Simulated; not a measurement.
# What moves the pressure of TiC?

```
CELL_PARAMETERS angstrom
0.00000 2.16400 2.16400
2.16400 0.00000 2.16400
2.16400 2.16400 0.00000
ATOMIC_POSITIONS crystal
Ti 0.00000 0.00000 0.00000
C 0.50000 0.50000 0.50000
```

Atom numbers follow the list: Ti1, C2.

Conventional cell: a = 4.328 Å, b = 4.328 Å, c = 4.328 Å, α = 90.00°, β = 90.00°, γ = 90.00°. Around Ti (atom 1) lie 6 C at 2.16 Å. C (atom 2) has 6 Ti at 2.16 Å as nearest neighbours.

The cell is COD entry 9012564, as deposited and not checked against the literature; nothing was relaxed.

Computed with DFT, PBE, all-electron LAPW, scalar-relativistic.

The runs use a Γ-centred 16×16×16 k mesh, Fermi–Dirac smearing of 0.03 eV, basis error target 1 meV/atom, no spin polarisation.

In this reference run the pressure is 0.8 GPa (positive in compression). Each change below is made alone, on the same k mesh, with fractional coordinates held unless an atom is moved; x, y and z are the Cartesian axes.

**Question.** Order the changes by the shift of the pressure, most negative first.
A. volume scaled by 0.98
B. volume scaled by 0.99
C. functional r2scan
D. equal xy, yz and zx engineering shear strains of +2 %
E. functional lda
F. functional pbesol

**Answer.** E (-12.8 GPa), F (-7.0 GPa), C (-0.9 GPa), D (+0.1 GPa), B (+2.6 GPa), A (+5.3 GPa).

Timing: 7 timed runs behind this (inputs of 2 atoms) took 6 to 27 s of wall time each (median 11 s), on one thread of various AMD EPYC and Intel Xeon processors (where recorded). Launch command of the longest: `dft run input.yaml --threads 1 --pin off --max-ram 3072MiB --backend cpu --events-out ev --progress --plain --runs-dir out`. Some hosts were shared, so the times are rough. The program was a development build.
